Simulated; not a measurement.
Set up this calculation, as the native input.

```yaml
Task: single point
Functional: PBE
Potentials_or_basis: built-in PAW
Cutoff: "420 eV (not typed: the program's choice for these potentials)"
k_mesh: 9 × 9 × 5
Occupations: fermi-dirac, width 0.05 eV
Spin: no spin polarisation
```

TiS2:

```
Ti S
1.0
     3.41200    0.00000    0.00000
    -1.70600    2.95488    0.00000
     0.00000    0.00000    5.69500
Ti S
1 2
Direct
  0.00000 0.00000 0.00000
  0.66667 0.33333 0.75000
  0.33333 0.66667 0.25000
```

One way to write it, as run:

input.yaml

```yaml
crystal:
  lattice:
    - [3.412, 0.0, 0.0]
    - [-1.706, 2.9548786777, 0.0]
    - [0.0, 0.0, 5.695]
  atoms:
    - { symbol: Ti, position: [0.0, 0.0, 0.0] }
    - { symbol: S, position: [0.6666666667, 0.3333333333, 0.75] }
    - { symbol: S, position: [0.3333333333, 0.6666666667, 0.25] }
hamiltonian:
  xc: pbe
  pseudopotentials: { kind: paw }
kpoints:
  mp_grid: { grid: [9, 9, 5] }
scf:
  occupations: { method: fermi_dirac, width: 0.05 }
output:
  forces: true
  stress: true
  eigenvalues: true
  write_density: true
  write_potential: true
  elf: true
  volumetric_format: npy
```

Potentials or basis: built-in PAW.

The run is started by

```bash
$ dft run input.yaml --threads 2 --pin off --max-ram 5120MiB --backend cpu --events-out ev --progress --plain --runs-dir out
```

It gave:

```yaml
Pressure: 0.4 GPa
Largest_force: 0.133 eV/Å
Band_gap_on_the_k_mesh: none (metal or under the smearing width)
```

It took 1.6 s on 2 threads of Arm Neoverse V1 (shared host), peak memory 0.34 GiB.
